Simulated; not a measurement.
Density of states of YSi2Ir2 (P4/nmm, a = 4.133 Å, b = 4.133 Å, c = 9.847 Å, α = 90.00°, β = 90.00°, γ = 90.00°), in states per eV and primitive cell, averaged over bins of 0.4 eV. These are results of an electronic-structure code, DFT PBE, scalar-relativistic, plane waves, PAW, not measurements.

Cutoff 420 eV; k points 10×10×4 on the computed 10-atom cell (Γ-centred); Gaussian smearing, width 0.10 eV; no spin polarisation.

The cell is relaxed at this level. The states (both spins) are summed by tetrahedra on a 15×15×6 mesh at the self-consistent density. Energies are bin centres; the table starts no lower than −8 eV and ends at 6 eV, or lower where the solved bands end.

It is a metal at this level.

```csv
E − E_F (eV),total,Ir 5d,Y 4d,Si 3p,Si 3s
-7.85,0.83,0.23,0.06,0.12,0.39
-7.45,0.60,0.20,0.04,0.07,0.27
-7.05,0.36,0.15,0.03,0.02,0.16
-6.65,1.14,0.32,0.07,0.47,0.02
-6.25,3.65,1.11,0.20,1.51,0.14
-5.85,5.28,2.05,0.27,1.95,0.29
-5.45,6.30,2.62,0.25,2.50,0.20
-5.05,7.00,4.03,0.29,2.17,0.13
-4.65,8.73,5.36,0.51,2.41,0.05
-4.25,8.93,5.63,0.45,2.44,0.05
-3.85,10.25,6.66,0.43,2.48,0.09
-3.45,10.57,7.09,0.56,2.07,0.12
-3.05,9.84,7.52,0.51,0.97,0.09
-2.65,11.47,9.51,0.54,0.55,0.07
-2.25,12.90,10.77,0.64,0.72,0.12
-1.85,7.77,5.61,0.69,0.76,0.19
-1.45,4.57,2.85,0.48,0.71,0.14
-1.05,5.17,2.69,0.72,1.18,0.17
-0.65,4.87,1.94,1.00,1.34,0.18
-0.25,5.88,1.97,1.60,1.62,0.17
0.15,4.08,1.27,1.26,1.09,0.12
0.55,3.92,1.02,1.58,0.84,0.12
0.95,4.01,1.40,1.29,0.86,0.09
1.35,4.54,2.04,0.99,0.85,0.15
1.75,3.68,0.99,1.32,0.66,0.22
2.15,3.89,0.85,1.89,0.63,0.16
2.55,3.00,0.63,1.38,0.46,0.27
2.95,4.08,0.71,1.92,0.64,0.43
3.35,6.72,0.91,3.41,1.04,0.59
3.75,10.12,1.07,5.55,1.46,0.72
4.15,7.27,0.87,3.43,1.17,0.66
4.55,8.61,1.11,3.39,1.35,1.01
4.95,7.17,0.85,2.43,1.43,0.65
5.35,7.26,0.75,2.22,1.81,0.45
5.75,5.63,0.55,1.54,1.81,0.27
```

The columns after the total are the main Löwdin projections on the occupied valence shells of the potentials; 6 others are left out. The rest of the total lies in those, in shells that are empty in the free atom, which aren't projected, and between the atoms.

Spin-orbit coupling is left out, which matters for the bands of heavy elements.

Cost: 1 run of about 5.6 core-minutes, on Arm Neoverse V1 (shared hosts).